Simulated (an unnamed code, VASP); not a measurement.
One calculation of MoSe2, two programs

```
CELL_PARAMETERS angstrom
3.28800 0.00000 0.00000
-1.64400 2.84749 0.00000
0.00000 0.00000 12.90000
ATOMIC_POSITIONS crystal
Mo 0.66667 0.33333 0.75000
Mo 0.33333 0.66667 0.25000
Se 0.66667 0.33333 0.37500
Se 0.33333 0.66667 0.87500
Se 0.66667 0.33333 0.12500
Se 0.33333 0.66667 0.62500
```

Alike in both runs: task single point; functional PBE; k mesh 9 × 9 × 2; occupations gaussian, width 0.011 eV; no spin polarisation.

|  | VASP | unnamed code |
| --- | --- | --- |
| version | VASP 6.6.1 | unnamed code |
| potentials or method | VASP PAW PBE potentials, release 64 (Mo_sv, Se) | unnamed-code PAW |
| plane-wave cutoff (eV) | 520 | 420 |
| valence electrons in the cell | 52 | 92 |

VASP gave:

- gap on the k mesh at the Fermi level (eV): 0.88
- least direct gap on the mesh (eV): 1.38
- pressure (GPa): 8.3
- largest component of the traceless stress (GPa): 3.68
- rms of the force components (eV/Å): 0.540

Problem. Which values does the unnamed code return?

Solution. gap on the k mesh at the Fermi level (eV): 0.89; least direct gap on the mesh (eV): 1.38; pressure (GPa): 8.0; largest component of the traceless stress (GPa): 3.62; rms of the force components (eV/Å): 0.520.

Atom by atom the forces differ by 0.020 eV/Å (rms over components). The two sets of potentials don't hold the same shells in valence.

Caveats: the cell's inner coordinates are idealised or old, which leaves forces on the atoms; this functional lacks dispersion, which binds the layers, so the pressure and a relaxed spacing across them are unreliable; an odd mesh through Γ misses points on the zone boundary, where band edges often lie (VASP); odd divisions of the mesh miss points on the zone boundary, where band edges often lie, so the gap on the mesh can be too wide (unnamed code). As with any semilocal functional, this PBE gap is likely too small.

Time and hardware:

- unnamed code: 9 s of wall time on 2 threads of an Intel Xeon at 2.5 GHz (Skylake/Cascade Lake), started by `dft run input.yaml --threads 2 --pin off --max-ram 5632MiB --backend cpu --events-out ev --progress --plain --runs-dir out`.

Each run was timed once on a host shared with other jobs, which can slow it. A run may also have computed things that aren't shown. The unnamed code was a development build.
